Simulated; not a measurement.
Runs of the program on AgBr. The structure is cubic, space group Fm-3m (No. 225). Conventional cell: a = 5.740 Å, b = 5.740 Å, c = 5.740 Å, α = 90.00°, β = 90.00°, γ = 90.00°. Ag (site symmetry m-3m) is surrounded by 6 Br at 2.87 Å. Br (site symmetry m-3m) has 6 Ag at 2.87 Å as nearest neighbours.

| task | level | potentials or basis | spin | cell | k mesh | cutoff (eV) | smearing | basis error allowed | gap on the mesh (eV) | pressure (GPa) |
| --- | --- | --- | --- | --- | --- | --- | --- | --- | --- | --- |
| phonons | LDA | all-electron LAPW, scalar-relativistic | off | as given | 6 × 6 × 6 | 232 | fermi-dirac 0.05 eV | 0.001 eV/atom | (a) | - |
| relaxation of cell and atoms | PBEsol+D4 | all-electron LAPW, scalar-relativistic | off | relaxed | 8 × 8 × 8 | - | fermi-dirac 0.05 eV | 0.001 eV/atom | 0.50 | 0.0 |
| single point | PBE | all-electron LAPW, scalar-relativistic | off | as given | 5 × 5 × 5 | 187 | fermi-dirac 0.06 eV | 0.003 eV/atom | 0.81 | 2.4 |
| Born charges and dielectric tensor | PBE | all-electron PAW datasets made for the crystal | off | as given | 8 × 8 × 8 | 290 | fixed | - | 0.67 | - |
| band structure | PBE | all-electron LAPW, scalar-relativistic | off | as given | 8 × 8 × 8 | 214 | fermi-dirac 0.05 eV | 0.001 eV/atom | 0.67 | 2.3 |
| phonons | PBEsol | all-electron LAPW, scalar-relativistic | off | as given | 6 × 6 × 6 | 232 | fermi-dirac 0.05 eV | 0.001 eV/atom | 0.50 | - |

Estimate the missing entries.

(a) 0.38.

Caveats: an odd mesh through Γ misses points on the zone boundary, where band edges often lie (some runs); the gap is small at this level, which inflates the dielectric constant (some runs); the program warned that the printed levels may be off, so bands, gaps and densities of states are rough (some runs).

A k mesh can miss the band edges, and the runs leave out spin-orbit coupling on Ag, Br.

The runs don't all hold the same shells in valence.

Timing: 6 timed runs behind this needed 2.6 to 32 s of wall time each (median 23 s), on one thread of Arm Neoverse V1. For example: PBE single point (2 atoms), 2.6 s; PBE band structure (2 atoms), 10 s; PBEsol+D4 cell relaxation (2 atoms), 23 s; LDA phonon run, 24 s; PBEsol phonon run, 24 s. Launch command: `dft run input.yaml --threads 1 --pin off --max-ram 3072MiB --backend cpu --events-out ev --progress --plain --runs-dir out`. The times give a sense of scale, and aren't a controlled comparison. The hosts were shared, so the times are rough. The program was a development build.
